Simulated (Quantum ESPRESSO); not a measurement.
# ZrSiO4 (Zircon) under changes of volume

One of the cells (10.880 Å³/atom); the others are scaled copies at fixed shape and fractional positions:

```
CELL_PARAMETERS angstrom
-3.30350 3.30350 2.99100
3.30350 -3.30350 2.99100
3.30350 3.30350 -2.99100
ATOMIC_POSITIONS crystal
Zr 0.00000 0.00000 0.00000
Zr 0.75000 0.25000 0.50000
Si 0.50000 0.50000 0.00000
Si 0.25000 0.75000 0.50000
O 0.67970 0.49580 0.81610
O 0.24580 0.92970 0.31610
O 0.67970 0.86360 0.18390
O 0.61360 0.92970 0.68390
O 0.07030 0.38640 0.31610
O 0.50420 0.32030 0.18390
O 0.07030 0.75420 0.68390
O 0.13640 0.32030 0.81610
```

| Quantity | Value |
| --- | --- |
| Program | Quantum ESPRESSO 7.5 |
| Functional | PBE |
| Potentials or basis | SSSP 1.3 efficiency PBE |
| Cutoff | 748 eV |
| Density cutoff | 5987 eV |
| k mesh | 6 × 6 × 6 |
| Occupations | fermi-dirac, width 0.05 eV |
| Spin | no spin polarisation |

```tsv
volume (Å³/atom)	energy over the lowest point (meV/atom)	pressure (GPa)	gap on the mesh (eV)	largest force (eV/Å)
10.228	68.84	24.5	5.06	1.061
10.445	39.73	18.0	4.95	0.831
10.663	19.08	12.0	4.84	0.617
10.880	?	?	?	?
11.098	0.00	1.9	4.64	0.233
11.316	0.15	-2.5	4.54	0.076
11.533	5.95	-6.4	4.44	0.127
```

Question: What does the run at 10.880 Å³/atom give?

Answer: Energy over the lowest point 6.09 meV/atom; pressure 6.7 GPa; gap on the mesh 4.74 eV; largest force 0.417 eV/Å.

Worked out: A Birch-Murnaghan fit of order 3 (a polynomial in V^(-2/3)) to the other rows has its minimum at 11.20 Å³/atom with B0 = V·E''(V) = 225 GPa and B' = 4.3 at fixed shape and positions, which overstates the stiffness. It gives 6.10 meV/atom at 10.880 Å³/atom, against the run's 6.09, and -dE/dV = 6.9 GPa, against 6.7. A straight line through the other rows of the gap, of slope -5.14 eV per unit of ln V, gives 4.74 eV, against the run's 4.74.

Energies are extrapolated to zero smearing.

Caveats: forces of over 1 eV/Å show positions far from the minimum, so gaps and moduli don't describe the material at rest (some runs).

A mesh can miss the band edges. Spin-orbit coupling on Zr is left out.

Run times: 7 timed runs behind this (PBE single point; inputs of 12 atoms) took 2.7 to 3.3 min of wall time each (median 2.8 min), on 2 MPI ranks of Arm Neoverse V1. Launch command: `OMP_NUM_THREADS=1 mpirun -n 2 pw.x -nk 2 -in pw.in > pw.out`. The hosts were shared with other jobs, which can slow a run.
